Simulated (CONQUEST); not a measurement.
Crystal: AlAs.

```
As Al
1.0
     4.00279    0.00000    0.00000
     0.00000    4.00279    0.00000
     0.00000    0.00000    5.66080
As Al
2 2
Direct
  0.48721 0.99773 0.74956
  0.98721 0.49773 0.24956
  0.49869 0.50445 0.49266
  0.99869 0.00445 0.99266
```

The cell isn't the ideal one: atoms moved at random, drawn with an rms of 0.05 Å.

Base run:

| Item | Value |
| --- | --- |
| Program | CONQUEST 1.3 |
| Functional | PBE |
| Potentials or basis | PseudoDojo NC PBE, DZP, multi-site functions of range 6.5 bohr, grid cutoff 120 Ha |
| k mesh | 7 × 7 × 5 |
| Occupations | fermi-dirac, width 0.05 eV |
| Spin | no spin polarisation |

Its results: band gap on the k mesh 1.09 eV; pressure 5.9 GPa; largest force 0.688 eV/Å.

Problem. After a change of settings the same cell gave: band gap on the k mesh 1.23 eV; pressure 3.4 GPa; largest force 0.681 eV/Å. Which change was it?
A. potentials or basis from PseudoDojo NC PBE, DZP, multi-site functions of range 6.5 bohr, grid cutoff 120 Ha to PseudoDojo NC PBE, SZP, grid cutoff 120 Ha
B. potentials or basis from PseudoDojo NC PBE, DZP, multi-site functions of range 6.5 bohr, grid cutoff 120 Ha to PseudoDojo NC PBE, DZ, grid cutoff 120 Ha
C. potentials or basis from PseudoDojo NC PBE, DZP, multi-site functions of range 6.5 bohr, grid cutoff 120 Ha to PseudoDojo NC PBE, DZP, multi-site functions of range 5 bohr, grid cutoff 120 Ha
D. potentials or basis from PseudoDojo NC PBE, DZP, multi-site functions of range 6.5 bohr, grid cutoff 120 Ha to PseudoDojo NC PBE, DZP, multi-site functions of range 12 bohr, grid cutoff 120 Ha

Solution. D.

Caveats: multi-site functions contract the basis, which raises the energy a little and makes forces and stress less exact; an odd mesh through Γ misses points on the zone boundary, where band edges often lie; the basis of atomic orbitals isn't converged, which shifts pressures, moduli and gaps.

Cost: 10 timed runs behind this (PBE single point) took 10 to 92 s of wall time each (median 41 s), on one thread of Intel Xeon Gold 6455B (Sapphire Rapids) or Intel Xeon Platinum 8559C (Emerald Rapids). Launch command: `Conquest`. The hosts were shared, so the times are rough.
